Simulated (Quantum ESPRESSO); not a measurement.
## Cu3Pd under changes of volume

One of the cells (12.561 Å³/atom); the others are scaled copies at fixed shape and fractional positions:

```
CELL_PARAMETERS angstrom
3.69000 0.00000 0.00000
0.00000 3.69000 0.00000
0.00000 0.00000 3.69000
ATOMIC_POSITIONS crystal
Pd 0.00000 0.00000 0.00000
Cu 0.50000 0.50000 0.00000
Cu 0.50000 0.00000 0.50000
Cu 0.00000 0.50000 0.50000
```

| Item | Value |
| --- | --- |
| Program | Quantum ESPRESSO 7.5 |
| Functional | r2SCAN |
| Potentials or basis | SG15 PBE 1.2 |
| Cutoff | 1197 eV |
| Density cutoff | 4789 eV |
| k mesh | 3 × 3 × 3 |
| Occupations | fermi-dirac, width 0.05 eV |
| Spin | no spin polarisation |

```tsv
volume (Å³/atom)	energy over the lowest point (meV/atom)	pressure (GPa)
11.807	17.49	9.7
12.058	5.58	5.4
12.310	?	?
12.561	0.00	-1.8
12.812	4.94	-4.7
13.063	14.21	-7.3
13.315	27.33	-9.6
```

**Question.** What does the run at 12.310 Å³/atom give?

**Answer.** Energy over the lowest point 0.01 meV/atom; pressure 1.6 GPa.

Worked out: A Birch-Murnaghan fit of order 3 (a polynomial in V^(-2/3)) to the other rows has its minimum at 12.43 Å³/atom with B0 = V·E''(V) = 166 GPa and B' = 5.3. It gives -0.02 meV/atom at 12.310 Å³/atom, against the run's 0.01, and -dE/dV = 1.7 GPa, against 1.6.

Energies are extrapolated to zero smearing.

Caveats: all runs use coarse meshes; the potentials were made for another functional, which shifts forces and pressure.

Cost: 7 timed runs behind this (r2SCAN single point; inputs of 4 atoms) needed 1.9 to 2.8 min of wall time each (median 2.1 min), on 2 MPI ranks of Intel Xeon Platinum 8259CL (Skylake/Cascade Lake). Launch command: `OMP_NUM_THREADS=1 mpirun -n 2 pw.x -nk 2 -in pw.in > pw.out`. The hosts were shared with other jobs, which can slow a run.
